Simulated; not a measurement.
Trial inputs on TiNb

The reference input for the program (plane-wave DFT with PAW):

```yaml
crystal:
  lattice:
    - [1.64100443, -2.31804545, 0.0]
    - [1.64100443, 2.31804545, 0.0]
    - [0.0, 0.0, 4.64594597]
  atoms:
    - { symbol: Ti, position: [0.5, 0.5, 0.5] }
    - { symbol: Nb, position: [0.0, 0.0, 0.0] }
basis:
  ecutwfc: 420
kpoints:
  mp_grid: { grid: [6, 6, 4] }
hamiltonian:
  xc: pbe
scf:
  occupations: { method: gaussian, width: 0.1 }
output:
  forces: true
  stress: true
  eigenvalues: true
```

Command:

```bash
dft run input.yaml --threads 1 --pin off --max-ram 1331MiB --backend cpu --events-out ev --progress --plain --runs-dir out
```

The run converges in 7 SCF iterations on 39 irreducible k-points: pressure -0.80 GPa, no gap.

Settings here are deliberately varied, not converged. Each trial's input is given as a difference from the reference's; energies are extrapolated to zero smearing where there is one, and pressure is positive in compression.

Trial 1:

```diff
 kpoints:
-  mp_grid: { grid: [6, 6, 4] }
+  mp_grid: { kspacing: 0.73 }
 scf:
+  max_iter: 30
+  convergence: { dr2_threshold: "1e-11 eV" }
```

The run converges in 10 SCF iterations on 14 irreducible k-points: energy 48.4 meV per atom below the reference, pressure 0.31 GPa, no gap.

Trial 2:

```diff
 kpoints:
-  mp_grid: { grid: [6, 6, 4] }
+  mp_grid: { grid: [1, 3, 4] }
 scf:
-  occupations: { method: gaussian, width: 0.1 }
+  occupations: { method: fermi_dirac, width: "600 K" }
+  max_iter: 30
+  convergence: { dr2_threshold: "1e-5 eV" }
```

The run converges in 7 SCF iterations on 6 irreducible k-points: energy 180 meV per atom below the reference, pressure 19.79 GPa, no gap. It warns that the SCF threshold is loose for the forces; that the SCF threshold is loose for the stress; that the mesh lowers the symmetry.

Trial 3:

```diff
 hamiltonian:
-  xc: pbe
+  xc: revpbe
 scf:
+  mixing: { ndim: 4 }
+  initial_density: { chi_scale: 0, normalization: atom }
+  max_iter: 91
```

The run converges in 8 SCF iterations on 39 irreducible k-points: pressure 1.46 GPa, no gap.

Trial 4:

```diff
 basis:
-  ecutwfc: 420
+  ecutwfc: "18 Ha"
 hamiltonian:
-  xc: pbe
+  xc: pbesol
```

The run converges in 7 SCF iterations on 39 irreducible k-points: pressure -6.03 GPa, no gap.

Trial 5 (one atom moved):

```diff
 crystal:
   atoms:
-    - { symbol: Nb, position: [0.0, 0.0, 0.0] }
+    - { symbol: Nb, position: [0.0, 0.0, 0.1076207092] }
 basis:
-  ecutwfc: 420
+  ecutwfc: 190
 kpoints:
-  mp_grid: { grid: [6, 6, 4] }
+  mp_grid: { grid: [4, 4, 2], shift: [0, 0, 0.5] }
 hamiltonian:
-  xc: pbe
+  xc: blyp
+  hubbard: { sites: [{ species: Ti, l: d, u: 8.9, j: 0.58 }] }
```

The run converges in 46 SCF iterations on 7 irreducible k-points: pressure 29.50 GPa (unreliable at so low a cutoff), largest force 3.787 eV/Å (unreliable too), no gap. It warns that the cutoff lies under the recommended one, 420 eV for these potentials; that the count of filled bands differs between k-points. Under a U the state reached may not be the lowest. Forces of BLYP on these PAW sets can be off by 10 %.

Trial 6:

```diff
 basis:
-  ecutwfc: 420
+  ecutwfc: 470
 kpoints:
-  mp_grid: { grid: [6, 6, 4] }
+  mp_grid: { grid: [4, 4, 2], shift: [0.25, 0.25, 0.25] }
 scf:
-  occupations: { method: gaussian, width: 0.1 }
+  occupations: { method: tetrahedron }
+  max_iter: 80
+  convergence: { dr2_threshold: "1e-8 eV" }
```

The run converges in 7 SCF iterations on 20 irreducible k-points: energy 32.1 meV per atom below the reference, pressure -0.13 GPa, no gap. It warns that the printed bands weren't solved further after the SCF; that the SCF threshold is loose for the stress; that the mesh lowers the symmetry; that forces and stress under tetrahedra may miss the energy's slope.

Wall time of the runs with 2 atoms in the input: PBE single point (4 runs), 1.7 to 3 s each; PBEsol single point, 3.9 s; revPBE single point, 4 s; BLYP+U single point, 10 s. They ran on one thread (processor not recorded). Each time covers all that its run computed. The program was a development build.
